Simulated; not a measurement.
## Ca4Al6WO16: field gradients at two levels of theory

Cell: a Materials Project structure (computed, not necessarily an observed phase), taken as it stands.

```cif
data_Ca4Al6WO16
_symmetry_space_group_name_H-M 'I-43m'
_symmetry_Int_Tables_number 217
_cell_length_a 9.4602
_cell_length_b 9.4602
_cell_length_c 9.4602
_cell_angle_alpha 90.000
_cell_angle_beta 90.000
_cell_angle_gamma 90.000
loop_
_atom_site_label
_atom_site_type_symbol
_atom_site_symmetry_multiplicity
_atom_site_Wyckoff_symbol
_atom_site_fract_x
_atom_site_fract_y
_atom_site_fract_z
Ca Ca 8 c 0.2490 0.2490 0.7510
Al Al 12 d 0.2500 0.5000 0.0000
W W 2 a 0.0000 0.0000 0.0000
O12 O 24 g 0.9563 0.3466 0.3466
O23 O 8 c 0.3896 0.3896 0.3896
```

One atom of each set is listed; the run and its k-mesh use a cell of 27 atoms with edges of 8.19, 8.19, 8.19 Å.

First run. All values are calculated (DFT, PBE, plane waves and PAW, scalar-relativistic, 420 eV cutoff, Γ-centred 3×3×3 k-points, Fermi–Dirac smearing 0.02 eV), not measured.

| site | V_zz (10²¹ V/m²) | η |
| --- | --- | --- |
| Ca | 3.21 | 0.00 |
| Al | 1.06 | 0.00 |
| O12 | 3.12 | 0.55 |
| O23 | 1.76 | 0.00 |

Second run. The same atoms and settings, except that the functional is r2SCAN and the cutoff is 500 eV.

Problem. What does the second run give?

Solution. 

| site | V_zz | η | change of V_zz |
| --- | --- | --- | --- |
| Ca | 3.24 | 0.00 | +0.03 |
| Al | 1.07 | 0.00 | +0.01 |
| O12 | 2.87 | 0.49 | -0.25 |
| O23 | 1.76 | 0.00 | 0.00 |

The largest change of V_zz is on O12, from 3.12 to 2.87. In per cent, |V_zz| changes by +1 on Ca, +1 on Al, -8 to 0 on O (all sites that start above 0.5). Sites without a gradient aren't listed.

Without spin–orbit coupling the gradients at and beside W can be off by some per cent, at some sites by more.
For the first run: The largest force is 1.1 eV/Å, so the atoms aren't at the calculated equilibrium and relaxing them would move these values.
For the second run: The largest force is 1.7 eV/Å, so the atoms aren't at the calculated equilibrium and relaxing them would move these values. With these PAW files V_zz is typically within 2 to 3 % of all-electron values, but misses above 10 % occur on Al.

Cost: of two timed runs behind this (inputs of 27 atoms), the shorter needed 35 s of wall time and the longer 68 s, on one thread of Arm Neoverse V1. Launch command: `dft run input.yaml --threads 1 --pin off --max-ram 2560MiB --backend cpu --events-out ev --progress --plain --runs-dir out`. The hosts were shared, and the program was a development build.
